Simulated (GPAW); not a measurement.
The system is Ti.

```xyz
2
Lattice="2.9500 0.0000 0.0000 -1.4750 2.5548 0.0000 0.0000 0.0000 4.6800" Properties=species:S:1:pos:R:3 pbc="T T T"
Ti    1.4750    0.8516    3.5100
Ti    0.0000    1.7032    1.1700
```

- Program: GPAW 26.7.0
- Task: relaxation of cell and atoms
- Functional: BLYP
- Dispersion: D3(BJ)
- Potentials or basis: PAW data sets generated in the run's folder for this functional
- Cutoff: 600 eV
- Basis: pw
- k mesh: 10 × 10 × 6
- Occupations: fermi-dirac, width 0.05 eV
- Spin: no spin polarisation

At the start: pressure -13.0 GPa; volume 17.64 Å³/atom.

Problem. How do energy, volume and symmetry change on relaxing?

Solution. Over 4 steps the energy falls by 81.9 meV/atom and the volume is 15.57 Å³/atom (-11.7 %); space group P6_3/mmc (No. 194, to 0.05 Å).

The path:
```
step  energy change (eV)  largest force (eV/Å)  pressure (GPa)  volume (Å³)
   1              0.0000                0.0000          -13.02        35.27
   2             -0.0727                0.0000          -10.39        34.20
   3             -0.1596                0.0000            1.44        30.78
   4             -0.1638                0.0000           -0.11        31.14
```

Final structure:
```
CELL_PARAMETERS angstrom
2.83251 0.00000 0.00000
-1.41626 2.45303 0.00000
0.00000 0.00000 4.48215
ATOMIC_POSITIONS crystal
Ti 0.66667 0.33333 0.75000
Ti 0.33333 0.66667 0.25000
```

Caveat: the real-space grid changes only in steps as the cell moves; the volume moved by -12 % from the deposited cell, more than functionals usually miss; pairwise dispersion overbinds metals, which lowers pressure and volume.

Timing: the BLYP+D3(BJ) cell relaxation behind this (2 atoms in its input) needed 2.2 min of wall time on one thread of Arm Neoverse V1. The host was shared, so the time is rough.
